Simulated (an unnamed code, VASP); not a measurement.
RbCl: VASP beside the unnamed code

```
Rb Cl
1.0
     3.93246    0.00000    0.00000
     0.00000    3.93246    0.00000
     0.00000    0.00000    3.93246
Rb Cl
1 1
Direct
  0.00000 0.00000 0.00000
  0.50000 0.50000 0.50000
```

Measurements of this composition are mostly on another form, of space group No. 225.

Alike in both runs: task single point; functional r2SCAN; k mesh 4 × 4 × 4; no spin polarisation.

|  | VASP | unnamed code |
| --- | --- | --- |
| version | VASP 6.6.1 | unnamed code |
| potentials or method | VASP PAW PBE potentials, release 64 (Rb_sv, Cl) | plane waves, PAW |
| plane-wave cutoff (eV) | 520 | 500 |
| occupations | gaussian, width 0.01 eV | fixed |
| valence electrons in the cell | 16 | 16 |

|  | VASP | unnamed code | unnamed code less VASP |
| --- | --- | --- | --- |
| gap on the k mesh at the Fermi level (eV) | 5.76 | 5.76 | -0.004 |
| pressure (GPa) | 0.0 | 0.0 | 0.00 |

Caveats: the PAW data sets were made with another functional, which shifts forces and pressure a little (VASP). A k mesh can miss the band edges. r2SCAN opens gaps a little over a GGA but as a rule still falls short of measured ones.

Run times:

- unnamed code: 1 s of wall time on 4 threads of an Arm Neoverse V1, started by `dft run input.yaml --threads 4 --pin off --max-ram 3686MiB --backend cpu --events-out ev --progress --plain --runs-dir out`.

Each run was timed once on a shared host, so it is rough. A run may also have computed things that aren't shown. The unnamed code was a development build.
